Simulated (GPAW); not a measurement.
**HoCd in GPAW: convergence with convergence criteria**

Input of the first run (convergence criteria density=0.001 energy=0.01 eigenstates=0.0001); the others differ in this setting and in those tied to it:

The input run.py:

```python
from ase.dft.bandgap import bandgap
from ase.io import read, write
from ase.units import GPa
from gpaw import GPAW, PW

atoms = read('HoCd.xyz')
atoms.set_initial_magnetic_moments([4.0, 0.0])

calc = GPAW(mode=PW(800),
            xc='PBE',
            kpts={'size': (6, 6, 6), 'gamma': True},
            occupations={'name': 'fermi-dirac', 'width': 0.05},
            nbands=31,
            convergence={'density': 0.001, 'energy': 0.01, 'eigenstates': 0.0001},
            maxiter=100,
            txt='gpaw.txt')
atoms.calc = calc
energy = atoms.get_potential_energy()
forces = atoms.get_forces()
stress = atoms.get_stress()
calc.write('gs.gpw')
write('result.traj', atoms)
print(f'Energy: {energy:.6f} eV')
print('Forces (eV/A):')
print(forces.round(4))
print('Stress (GPa):', (stress / GPa).round(3))
print('Moments:', calc.get_magnetic_moments().round(3))
print('Fermi level:', round(calc.get_fermi_level(), 4), 'eV')
print(f'Gap: {bandgap(calc)[0]:.4f} eV, direct: {bandgap(calc, direct=True)[0]:.4f} eV')
```

Contents of HoCd.xyz:

```xyz
2
Lattice="3.7049245500 0.0000000000 0.0000000000 0.0000000000 3.7049245500 0.0000000000 0.0000000000 0.0000000000 3.7049245500" Properties=species:S:1:pos:R:3 pbc="T T T"
Ho     1.8524622750      1.8524622750      1.8524622750
Cd     0.0000000000      0.0000000000      0.0000000000
```

Potentials or basis: GPAW PAW data sets (gpaw-data 1.2.1), pw.

Launch:

```console
$ OMP_NUM_THREADS=1 python run.py
```

The cell comes from a database or a generator and needn't be the stable form of this composition.

Hardware: 1 thread of Arm Neoverse V2, with other jobs on the host.

Question: The values tried are density=0.001 energy=0.01 eigenstates=0.0001, default, density=1e-05 energy=1e-05, density=1e-05 forces=0.0001, density=1e-06 energy=1e-06 eigenstates=1e-10, loosest first. From which on does the pressure stay within 0.1 GPa of the tightest run that finished?

Answer: From default on.

```tsv
convergence criteria	energy less the tightest run, at zero smearing (meV/atom)	pressure (GPa)	SCF cycles	CPU time (s)	peak memory (GiB)
density=0.001 energy=0.01 eigenstates=0.0001	-0.03	3.54	11	49	0.25
default	0.00	3.38	15	70	0.25
density=1e-05 energy=1e-05	0.00	3.39	17	74	0.25
density=1e-05 forces=0.0001	0.00	3.39	18	76	0.25
density=1e-06 energy=1e-06 eigenstates=1e-10	0.00	3.39	19	84	0.25
```

Against the tightest run, the energy stays within 1 meV/atom from density=0.001 energy=0.01 eigenstates=0.0001 on. The tightest run that finished is the yardstick and may itself not be fully converged.

Caveat, for the tightest run too: one-centre terms of the f shell are cut off; the magnetic or orbital state may not be the lowest; spin-orbit coupling is left out, which moves the levels of the heavy elements; without U or exact exchange the f levels are misplaced, which can close gaps and shift moments and volumes. The state reached can hang on the start; a lower one may exist.
